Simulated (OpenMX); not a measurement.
# InTe (Fm-3m) in OpenMX: settings compared, part 2 of 2

OpenMX 3.8.5.

### Step 3. Density of states, PBE, non-collinear spin, ferromagnetic start, spin-orbit coupling (volume scaled by 1.25)

Input file InTe.dat:

```
System.CurrrentDirectory             ./
System.Name                          InTe
DATA.PATH                            ./DFT_DATA13
level.of.stdout                      1
level.of.fileout                     0
Species.Number                       2
<Definition.of.Atomic.Species
  Te  Te7.0-s3p2d2f1         Te_PBE13
  In  In7.0-s3p2d2           In_PBE13
Definition.of.Atomic.Species>

Atoms.Number                         2
Atoms.SpeciesAndCoordinates.Unit     FRAC
<Atoms.SpeciesAndCoordinates
    1  Te    0.5000000000    0.5000000000    0.5000000000   8.250  7.750    90.00   45.00   90.00   45.00  0  off
    2  In    0.0000000000    0.0000000000    0.0000000000   6.500  6.500     0.00    0.00    0.00    0.00  0  off
Atoms.SpeciesAndCoordinates>

Atoms.UnitVectors.Unit               Ang
<Atoms.UnitVectors
     0.0000000000    3.3178294226    3.3178294226
     3.3178294226    0.0000000000    3.3178294226
     3.3178294226    3.3178294226    0.0000000000
Atoms.UnitVectors>

scf.XcType                           GGA-PBE
scf.SpinPolarization                 nc
scf.SpinOrbit.Coupling               on
scf.ElectronicTemperature            580.226
scf.energycutoff                     500.0
scf.maxIter                          100
scf.EigenvalueSolver                 band
scf.Kgrid                            7 7 7
scf.Mixing.Type                      rmm-diisk
scf.Init.Mixing.Weight               0.05
scf.Min.Mixing.Weight                0.001
scf.Max.Mixing.Weight                0.3
scf.Mixing.History                   25
scf.Mixing.StartPulay                8
scf.criterion                        1.0e-7
MD.Type                              nomd
Dos.fileout                          on
Dos.Erange                           -10.0 10.0
Dos.Kgrid                            9 9 9
```

Input file dos.in:

```
2
0.05
1
```

Input file pdos.in:

```
2
0.05
2
1 2
```

Potentials or basis: OpenMX 2013 PBE set, Te7.0-s3p2d2f1, In7.0-s3p2d2, grid cutoff 500 Ry.

Command:

```bash
openmx InTe.dat -nt 1 > InTe.std
DosMain InTe.Dos.val InTe.Dos.vec < dos.in
DosMain InTe.Dos.val InTe.Dos.vec < pdos.in
```

It converged, with:

```
Free energy            : -4254.4224 eV
Band gap on the k mesh : none (metal or under the smearing width)
Net moment             : 0.00 μB per cell
Mulliken charges       : Te -0.47; In +0.47 e
```

Levels at points of the mesh, in eV from the Fermi level:
```csv
k point,band 26,band 27,band 28,band 29,band 30,band 31
"(0.00, 0.00, 0.00)",-1.67,-0.87,-0.87,-0.86,-0.86,4.48
```

States per cell in windows of 0.5 eV (zero at the Fermi level; states under -8 eV left out):
```
from (eV)  total  Te1_p  In2_p  Te1_d  In2_s  In2_d  Te1_f
     -8.0   0.00   0.00   0.00   0.00   0.00   0.00   0.00
     -7.5   0.00   0.00   0.00   0.00   0.00   0.00   0.00
     -7.0   0.00   0.00   0.00   0.00   0.00   0.00   0.00
     -6.5   0.00   0.00   0.00   0.00   0.00   0.00   0.00
     -6.0   0.08   0.03   0.00   0.00   0.05   0.00   0.00
     -5.5   0.81   0.27   0.01   0.01   0.50   0.01   0.00
     -5.0   0.76   0.24   0.01   0.02   0.47   0.01   0.00
     -4.5   0.27   0.08   0.01   0.01   0.16   0.00   0.00
     -4.0   0.13   0.07   0.02   0.00   0.03   0.00   0.00
     -3.5   0.38   0.24   0.08   0.01   0.05   0.00   0.00
     -3.0   0.60   0.43   0.13   0.02   0.02   0.01   0.00
     -2.5   1.07   0.80   0.19   0.03   0.03   0.02   0.00
     -2.0   1.10   0.87   0.15   0.02   0.04   0.02   0.00
     -1.5   0.76   0.61   0.08   0.02   0.03   0.02   0.00
     -1.0   0.70   0.49   0.08   0.03   0.09   0.02   0.00
     -0.5   0.30   0.18   0.03   0.02   0.06   0.01   0.00
      0.0   0.76   0.42   0.08   0.04   0.18   0.02   0.01
      0.5   0.25   0.13   0.03   0.01   0.07   0.01   0.01
      1.0   0.02   0.01   0.01   0.00   0.00   0.00   0.00
      1.5   0.15   0.01   0.09   0.03   0.00   0.00   0.00
      2.0   0.54   0.03   0.37   0.12   0.01   0.00   0.01
      2.5   0.91   0.06   0.61   0.20   0.01   0.01   0.02
      3.0   0.73   0.10   0.43   0.14   0.02   0.01   0.02
      3.5   0.94   0.13   0.45   0.28   0.02   0.04   0.02
      4.0   0.72   0.11   0.30   0.24   0.01   0.04   0.02
      4.5   1.11   0.20   0.48   0.34   0.01   0.05   0.04
      5.0   0.90   0.15   0.37   0.25   0.01   0.06   0.06
      5.5   0.46   0.07   0.20   0.11   0.00   0.03   0.05
      6.0   0.79   0.08   0.28   0.24   0.00   0.08   0.11
      6.5   0.72   0.02   0.12   0.33   0.00   0.12   0.12
      7.0   0.31   0.00   0.03   0.16   0.00   0.06   0.06
      7.5   0.44   0.00   0.06   0.21   0.00   0.08   0.09
```

Caveat: Mulliken charges move with the basis; total energies with and without spin-orbit coupling shouldn't be compared in this program; the basis of atomic orbitals isn't converged, which shifts pressures, moduli and gaps.

### Step 4. Density of states, LDA, non-collinear spin, ferromagnetic start, spin-orbit coupling (volume scaled by 1.08)

InTe.dat, as its differences from that of step 3:

```diff
@@ -7,4 +7,4 @@
 <Definition.of.Atomic.Species
-  Te  Te7.0-s3p2d2f1         Te_PBE13
-  In  In7.0-s3p2d2           In_PBE13
+  Te  Te7.0-s3p2d2f1         Te_CA13
+  In  In7.0-s3p2d2           In_CA13
 Definition.of.Atomic.Species>
@@ -14,3 +14,3 @@
 <Atoms.SpeciesAndCoordinates
-    1  Te    0.5000000000    0.5000000000    0.5000000000   8.250  7.750    90.00   45.00   90.00   45.00  0  off
+    1  Te    0.5000000000    0.5000000000    0.5000000000   8.250  7.750    90.00    0.00   90.00    0.00  0  off
     2  In    0.0000000000    0.0000000000    0.0000000000   6.500  6.500     0.00    0.00    0.00    0.00  0  off
@@ -20,8 +20,8 @@
 <Atoms.UnitVectors
-     0.0000000000    3.3178294226    3.3178294226
-     3.3178294226    0.0000000000    3.3178294226
-     3.3178294226    3.3178294226    0.0000000000
+     0.0000000000    3.1600355495    3.1600355495
+     3.1600355495    0.0000000000    3.1600355495
+     3.1600355495    3.1600355495    0.0000000000
 Atoms.UnitVectors>
 
-scf.XcType                           GGA-PBE
+scf.XcType                           LSDA-CA
 scf.SpinPolarization                 nc
@@ -42,3 +42,3 @@
 Dos.fileout                          on
-Dos.Erange                           -10.0 10.0
+Dos.Erange                           -25.0 15.0
 Dos.Kgrid                            9 9 9
```

Input file dos.in:

```
1
1
```

Input file pdos.in:

```
1
2
1 2
```

Potentials or basis: OpenMX 2013 LDA set, Te7.0-s3p2d2f1, In7.0-s3p2d2, grid cutoff 500 Ry.

Command:

```bash
openmx InTe.dat -nt 1 > InTe.std
DosMain InTe.Dos.val InTe.Dos.vec < dos.in
DosMain InTe.Dos.val InTe.Dos.vec < pdos.in
```

InTe.out:

```text
Required cutoff energy (Ryd) for 3D-grids = 500.0000
      Used cutoff energy (Ryd) for 3D-grids = 498.3926, 498.3926, 498.3926
  Num. of grids of a-, b-, and c-axes = 49, 49, 49

  Num.Grid1.    49
  Num.Grid2.    49
  Num.Grid3.    49

  Cell_Volume =    425.894869078209 (Bohr^3)
  GridVol     =      0.003620046656 (Bohr^3)
  Cell vectors (bohr) of the grid cell (gtv)
    gtv_a =  0.000000000000,  0.121869414341,  0.121869414341
    gtv_b =  0.121869414341,  0.000000000000,  0.121869414341
    gtv_c =  0.121869414341,  0.121869414341,  0.000000000000
    |gtv_a| =  0.172349378600
    |gtv_b| =  0.172349378600
    |gtv_c| =  0.172349378600

***********************************************************

***********************************************************
                  SCF history at MD= 1
***********************************************************

   SCF=   1  NormRD=  1.000000000000  Uele= -24.587912349092
   SCF=   2  NormRD=  1.042798097661  Uele= -24.613071951085
   SCF=   3  NormRD=  1.013248386819  Uele= -24.623796740390
   SCF=   4  NormRD=  0.671979650193  Uele= -24.754578288748
   SCF=   5  NormRD=  0.471553793078  Uele= -24.836509372202
   SCF=   6  NormRD=  0.337477116567  Uele= -24.887408795220
   SCF=   7  NormRD=  0.243293244127  Uele= -24.918942551840
   SCF=   8  NormRD=  0.100594346178  Uele= -24.938520986538
   SCF=   9  NormRD=  0.012026925843  Uele= -24.975835013275
   SCF=  10  NormRD=  0.006992265805  Uele= -24.973251775817
   SCF=  11  NormRD=  0.002320181768  Uele= -24.972356641880
   SCF=  12  NormRD=  0.001203800050  Uele= -24.971868070048
   SCF=  13  NormRD=  0.000509102664  Uele= -24.972001433916
   SCF=  14  NormRD=  0.000195261178  Uele= -24.972033063749
   SCF=  15  NormRD=  0.000047689870  Uele= -24.972025528736
   SCF=  16  NormRD=  0.000011796267  Uele= -24.972025448958

***********************************************************
        Total energy (Hartree) at MD = 1
***********************************************************

  Uele.        -24.972025448958

[... 344 lines left out ...]
  s           1    0.000000000           90.0000    0.0000
   sum over m      0.000000000           90.0000    0.0000
  s           2    0.000000000           90.0000    0.0000
   sum over m      0.000000000           90.0000    0.0000
  px          0    0.000000000          161.9604  -90.0000
  py          0    0.000000355           90.0002   -0.0000
  pz          0    0.000000355           90.0000   -0.0001
   sum over m      0.000000711           90.0002   -0.0001
  px          1    0.000000000           18.1556   90.0000
  py          1    0.000000009           89.9995    0.0000
  pz          1    0.000000009           90.0000    0.0001
   sum over m      0.000000017           89.9995    0.0001
  d3z^2-r^2   0    0.000000000           90.0000    0.0257
  dx^2-y^2    0    0.000000000           89.6863    0.0246
  dxy         0    0.000000000           89.9930  180.0006
  dxz         0    0.000000000           90.0019  179.9977
  dyz         0    0.000000000           90.0214   -0.0070
   sum over m      0.000000000           89.9944  179.9982
  d3z^2-r^2   1    0.000000023           90.0000    0.0000
  dx^2-y^2    1    0.000000008           89.9997    0.0000
  dxy         1    0.000000013           89.9998  180.0001
  dxz         1    0.000000013           90.0002  180.0000
  dyz         1    0.000000030           90.0001   -0.0000
   sum over m      0.000000036           90.0000   -0.0000
  f5z^2-3r^2  0    0.000000003           90.0000  179.9989
  f5xz^2-xr^2 0    0.000000001           90.0049  179.9988
  f5yz^2-yr^2 0    0.000000004           90.0016  180.0000
  fzx^2-zy^2  0    0.000000004           90.0000   -0.0006
  fxyz        0    0.000000002           90.0000  180.0000
  fx^3-3*xy^2 0    0.000000001           89.9882  180.0007
  f3yx^2-y^3  0    0.000000004           89.9981   -0.0000
   sum over m      0.000000002           89.9977  179.9992

    2   In         Orbital Moment(muB)    Angles (Deg)
            multiple
  s           0    0.000000000           90.0000    0.0000
   sum over m      0.000000000           90.0000    0.0000
  s           1    0.000000000           90.0000    0.0000
   sum over m      0.000000000           90.0000    0.0000
  s           2    0.000000000           90.0000    0.0000
   sum over m      0.000000000           90.0000    0.0000
  px          0    0.000000000           18.0345   90.0000
  py          0    0.000000167           89.9998  180.0000
  pz          0    0.000000167           90.0000  179.9999
   sum over m      0.000000335           89.9998  179.9999
  px          1    0.000000000           90.0000    0.0000
  py          1    0.000000004           90.0000    0.0000
  pz          1    0.000000004           90.0000   -0.0000
   sum over m      0.000000007           90.0000   -0.0000
  d3z^2-r^2   0    0.000000000           90.0000  180.0022
  dx^2-y^2    0    0.000000000           90.0276  180.0022
  dxy         0    0.000000002           90.0008  180.0001
  dxz         0    0.000000002           90.0004  180.0003
  dyz         0    0.000000003           90.0003  180.0001
   sum over m      0.000000007           90.0008  180.0002
  d3z^2-r^2   1    0.000000063           90.0000  180.0000
  dx^2-y^2    1    0.000000021           90.0003  180.0000
  dxy         1    0.000000015           90.0005    0.0001
  dxz         1    0.000000015           89.9997   -0.0002
  dyz         1    0.000000081           89.9999  180.0000
   sum over m      0.000000135           90.0000  180.0000

***********************************************************
       xyz-coordinates (Ang) and forces (Hartree/Bohr)
***********************************************************

<coordinates.forces
  2
    1    Te     3.16004   3.16004   3.16004  -0.000000000014 -0.000000000018 -0.000000000034
    2    In     0.00000   0.00000   0.00000   0.000000000059  0.000000000020  0.000000000037
coordinates.forces>

***********************************************************
       Fractional coordinates of the final structure
***********************************************************

     1     Te     0.50000000000000   0.50000000000000   0.50000000000000
     2     In     0.00000000000000   0.00000000000000   0.00000000000000
```

InTe.std:

```text
*******************************************************
 Welcome to OpenMX   Ver. 3.8.5
 Copyright (C), 2002-2014, T. Ozaki
 OpenMX comes with ABSOLUTELY NO WARRANTY.
 This is free software, and you are welcome to
 redistribute it under the constitution of the GNU-GPL.
*******************************************************
[... 214 lines left out ...]
  Uzs   =       0.000000000000
  Uzo   =       0.000000000000
  Uef   =       0.000000000000
  UvdW  =       0.000000000000
  Utot  =    -156.344570622787

*******************************************************
             MD or geometry opt. at MD = 1
*******************************************************

outputting data on grids to files...

The calculation was normally finished.
```

What came out:

| Quantity | Value |
| --- | --- |
| Free energy | -4254.3664 eV |
| Band gap on the k mesh | none (metal or under the smearing width) |
| Net moment | 0.00 μB per cell |
| Mulliken charges | Te -0.41; In +0.41 e |

States per cell in windows of 1 eV (zero at the Fermi level; states under -8 eV left out):
```
from (eV)  total  Te1_p  In2_p  Te1_d  In2_s  Te1_f  In2_d
     -8.0   0.00   0.00   0.00   0.00   0.00   0.00   0.00
     -7.0   0.31   0.12   0.00   0.00   0.18   0.00   0.00
     -6.0   1.39   0.51   0.03   0.02   0.77   0.00   0.02
     -5.0   0.37   0.16   0.03   0.01   0.14   0.00   0.00
     -4.0   1.04   0.68   0.21   0.03   0.08   0.00   0.02
     -3.0   1.69   1.25   0.29   0.05   0.05   0.01   0.04
     -2.0   1.55   1.19   0.19   0.04   0.08   0.00   0.05
     -1.0   0.73   0.35   0.11   0.07   0.16   0.01   0.02
      0.0   0.95   0.42   0.15   0.09   0.23   0.03   0.02
      1.0   0.06   0.01   0.03   0.02   0.00   0.00   0.00
      2.0   1.37   0.12   0.80   0.35   0.02   0.05   0.02
      3.0   1.64   0.20   0.72   0.55   0.03   0.07   0.08
      4.0   1.78   0.28   0.63   0.63   0.03   0.11   0.10
      5.0   1.22   0.21   0.47   0.34   0.02   0.12   0.06
      6.0   1.60   0.16   0.51   0.48   0.01   0.29   0.14
      7.0   0.78   0.04   0.13   0.33   0.00   0.16   0.11
```

Caveat: Mulliken charges move with the basis; total energies with and without spin-orbit coupling shouldn't be compared in this program; the basis of atomic orbitals isn't converged, which shifts pressures, moduli and gaps.

### Step 5. Density of states, PBE, collinear spin, ferromagnetic start (volume scaled by 0.92)

Input file run.py:

```python
from ase import Atoms
from ase.calculators.openmx import OpenMX

atoms = Atoms(['Te', 'In'],
              cell=[[0.0, 2.9955735848, 2.9955735848], [2.9955735848, 0.0, 2.9955735848], [2.9955735848, 2.9955735848, 0.0]],
              scaled_positions=[[0.5, 0.5, 0.5], [0.0, 0.0, 0.0]],
              pbc=True)

def calculator():
    omx = OpenMX(
        label='InTe',
        command='openmx',
        nohup=True,
        xc='GGA-PBE',
        kpts=(9, 9, 9),
        system_currentdirectory='./',
        data_path='./DFT_DATA13',
        level_of_fileout=0,
        definition_of_atomic_species=[['Te', 'Te9.0-s3p2d2f1', 'Te_CA13'], ['In', 'In9.0-s3p2d2', 'In_CA13']],
        atoms_speciesandcoordinates_unit='Ang',
        atoms_speciesandcoordinates=[['1', 'Te', '0', '0', '0', 8.25, 7.75], ['2', 'In', '0', '0', '0', 6.5, 6.5]],
        scf_spinpolarization='on',
        scf_electronictemperature=580.226,
        scf_energycutoff=500.0,
        scf_maxiter=100,
        scf_eigenvaluesolver='band',
        scf_mixing_type='rmm-diisk',
        scf_init_mixing_weight=0.05,
        scf_min_mixing_weight=0.001,
        scf_max_mixing_weight=0.3,
        scf_mixing_history=25,
        scf_mixing_startpulay=8,
        scf_criterion=1e-08,
        dos_fileout=True,
        dos_erange=(-10.0, 10.0),
        dos_kgrid=(12, 12, 12),
    )
    return omx

atoms.calc = calculator()
print('stress_eV_A3', atoms.get_stress().round(8).tolist())
print('forces_eV_A', atoms.get_forces().round(6).tolist())
print('energy_eV', round(atoms.get_potential_energy(), 6))
```

Potentials or basis: OpenMX 2013 LDA set, Te9.0-s3p2d2f1, In9.0-s3p2d2, grid cutoff 500 Ry.

Command:

```bash
python run.py > run.log
DosMain InTe.Dos.val InTe.Dos.vec < dos.in
DosMain InTe.Dos.val InTe.Dos.vec < pdos.in
```

The run converged. Its results:

* Free energy: -4263.9781 eV
* Pressure: 10.9 GPa
* Band gap on the k mesh: none (metal or under the smearing width)
* Net moment: 0.00 μB per cell
* Mulliken charges: Te -0.11; In +0.11 e

Levels at points of the mesh, in eV from the Fermi level:
Spin up:
| k point | band 12 | band 13 | band 14 | band 15 | band 16 | band 17 | band 18 | band 19 |
| --- | --- | --- | --- | --- | --- | --- | --- | --- |
| (0.00, 0.00, 0.00) | -2.03 | -1.95 | -1.95 | -1.94 | 5.44 | 5.45 | 5.45 | 5.62 |
Spin down:
| k point | band 12 | band 13 | band 14 | band 15 | band 16 | band 17 | band 18 | band 19 |
| --- | --- | --- | --- | --- | --- | --- | --- | --- |
| (0.00, 0.00, 0.00) | -2.03 | -1.95 | -1.95 | -1.94 | 5.44 | 5.45 | 5.45 | 5.62 |

States per cell in windows of 1 eV (zero at the Fermi level; states under -8 eV left out):
| from (eV) | up | down | Te1_p | Te1_d | In2_p | In2_s | Te1_f | In2_d |
| --- | --- | --- | --- | --- | --- | --- | --- | --- |
| -8.0 | 0.16 | 0.16 | 0.16 | 0.01 | 0.01 | 0.17 | 0.03 | 0.01 |
| -7.0 | 0.59 | 0.59 | 0.53 | 0.02 | 0.09 | 0.52 | 0.04 | 0.04 |
| -6.0 | 0.28 | 0.28 | 0.29 | 0.02 | 0.10 | 0.15 | 0.03 | 0.01 |
| -5.0 | 0.44 | 0.44 | 0.51 | 0.05 | 0.23 | 0.09 | 0.05 | 0.03 |
| -4.0 | 0.69 | 0.69 | 0.90 | 0.08 | 0.32 | 0.05 | 0.03 | 0.06 |
| -3.0 | 0.70 | 0.70 | 0.98 | 0.08 | 0.19 | 0.05 | 0.01 | 0.08 |
| -2.0 | 0.36 | 0.36 | 0.46 | 0.07 | 0.07 | 0.07 | 0.01 | 0.04 |
| -1.0 | 0.34 | 0.34 | 0.27 | 0.14 | 0.10 | 0.15 | 0.01 | 0.02 |
| 0.0 | 0.40 | 0.40 | 0.25 | 0.16 | 0.12 | 0.18 | 0.04 | 0.03 |
| 1.0 | 0.10 | 0.10 | 0.02 | 0.08 | 0.06 | 0.02 | 0.01 | 0.00 |
| 2.0 | 0.68 | 0.68 | 0.09 | 0.56 | 0.50 | 0.03 | 0.05 | 0.02 |
| 3.0 | 0.75 | 0.75 | 0.19 | 0.65 | 0.34 | 0.06 | 0.10 | 0.09 |
| 4.0 | 0.77 | 0.77 | 0.26 | 0.61 | 0.32 | 0.07 | 0.15 | 0.08 |
| 5.0 | 0.60 | 0.60 | 0.21 | 0.41 | 0.26 | 0.06 | 0.16 | 0.06 |
| 6.0 | 0.69 | 0.69 | 0.20 | 0.35 | 0.32 | 0.04 | 0.29 | 0.13 |
| 7.0 | 0.67 | 0.67 | 0.19 | 0.28 | 0.32 | 0.04 | 0.32 | 0.15 |

Caveat: the potentials were made for another functional, which shifts forces and pressure; Mulliken charges move with the basis; the basis of atomic orbitals isn't converged, which shifts pressures, moduli and gaps. The run has no spin-orbit coupling, so splittings on Te are missing.

### Step 6. The runs side by side

```tsv
level	potentials or basis	spin	cell	k mesh	SCF threshold	k mesh for the DOS	gap on the mesh (eV)	moment (μB)
PBE	OpenMX 2013 PBE set, Te7.0-s3p3d2f1, In7.0-s3p2d2f1, grid cutoff 500 Ry	non-collinear, ferromagnetic start, SOC	as given	7 × 7 × 7	1e-07 Ha	9 × 9 × 9	none	0.00
PBE	OpenMX 2013 PBE set, Te7.0-s3p2d2f1, In7.0-s3p2d2, grid cutoff 500 Ry	non-collinear, ferromagnetic start, SOC	volume scaled by 1.25	7 × 7 × 7	1e-07 Ha	9 × 9 × 9	none	0.00
LDA	OpenMX 2013 LDA set, Te7.0-s3p2d2f1, In7.0-s3p2d2, grid cutoff 500 Ry	non-collinear, ferromagnetic start, SOC	volume scaled by 1.08	7 × 7 × 7	1e-07 Ha	9 × 9 × 9	none	0.00
PBE	OpenMX 2013 LDA set, Te9.0-s3p2d2f1, In9.0-s3p2d2, grid cutoff 500 Ry	collinear, ferromagnetic start	volume scaled by 0.92	9 × 9 × 9	1e-08 Ha	12 × 12 × 12	none	0.00
```

Alike in all rows: task density of states; smearing fermi-dirac 0.05 eV.

Caveats: the basis of atomic orbitals isn't converged, which shifts pressures, moduli and gaps; total energies with and without spin-orbit coupling shouldn't be compared in this program (some runs); the potentials were made for another functional, which shifts forces and pressure (some runs).

Absolute energies hang on the potentials; compare differences alone.
